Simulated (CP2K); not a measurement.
TlF:

```
Tl F
1.0
     4.07416    0.00000    0.00000
     0.52241    4.04053    0.00000
    -2.29829   -2.02027    2.68983
Tl F
1 1
Direct
  0.00000 0.00000 0.00000
  0.50000 0.50000 0.00000
```

Base run:

- Program: CP2K 2026.2
- Functional: PBEsol
- Potentials or basis: POTENTIAL_UZH Tl GTH-PBE-q13, F GTH-PBE-q7; TZVP-MOLOPT-PBE-GTH basis
- Density cutoff: 14966 eV
- k mesh: 10 × 10 × 10
- Occupations: fermi-dirac, width 0.05 eV
- Spin: no spin polarisation

Its results: band gap on the k mesh 1.85 eV, direct; pressure -0.1 GPa.

Problem. The run is repeated on the same cell with these changes: functional from PBEsol to PBE. What comes out?

Solution. Band gap on the k mesh 2.00 eV, direct; pressure 2.7 GPa.

PBE binds less tightly than PBEsol, so the same cell stands under more pressure.

Caveats: spin-orbit coupling is left out, which as a rule narrows the gap of such compounds by several tenths of an eV; the basis of atomic orbitals isn't converged, which shifts pressures, moduli and gaps; the potentials were made for another functional, which shifts forces and pressure (some runs).

A k mesh can miss the band edges.

Wall time of the runs with 2 atoms in the input: PBE single point, 86 s; PBEsol single point, 87 s. They ran on one thread of Arm Neoverse V1. Launch command: `OMP_NUM_THREADS=1 cp2k.psmp -i tlf_scf.inp -o tlf_scf.out`. Each time covers all that its run computed. The hosts were shared, so the times are rough.
